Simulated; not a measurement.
**Re₂C (P6_3/mmc)**

Theory: DFT r2SCAN, scalar-relativistic, plane waves, PAW.

Cutoff 500 eV; k points 12×12×4 on the computed 6-atom cell (Γ-centred); Gaussian smearing, width 0.10 eV; no spin polarisation.

The structure is relaxed at this level of theory with its symmetry kept. Whether it is the stable form of this composition wasn't checked.

```yaml
crystal:
  lattice:
    - [2.84673, 0.00000, 0.00000]
    - [-1.42337, 2.46534, 0.00000]
    - [0.00000, 0.00000, 9.84202]
  atoms:
    - { symbol: Re, position: [0.33333, 0.66667, 0.60827] }
    - { symbol: Re, position: [0.66667, 0.33333, 0.10827] }
    - { symbol: Re, position: [0.66667, 0.33333, 0.39173] }
    - { symbol: Re, position: [0.33333, 0.66667, 0.89173] }
    - { symbol: C, position: [0.33333, 0.66667, 0.25000] }
    - { symbol: C, position: [0.66667, 0.33333, 0.75000] }
```

| Quantity | Value |
| --- | --- |
| Space group | P6_3/mmc (No. 194) |
| Volume per atom | 11.51 Å³ |
| Formation energy from the elements' standard states (uncorrected) | -0.089 eV/atom |
| Generalised Kohn–Sham band gap | none (metal) |
| Density of states at the Fermi level | 1.40 states/eV per cell |
| Löwdin character within 0.5 eV of the Fermi level | Re 5d 86 %, C 2p 11 % |
| Bulk modulus | 421 GPa |
| Its pressure derivative | 4.4 |

Spin-orbit coupling is left out, which matters for the bands of heavy elements.

Cost: 9 runs of about 23 core-minutes in all, on Intel Xeon Processor @ 2.50GHz (Skylake/Cascade Lake) (shared hosts).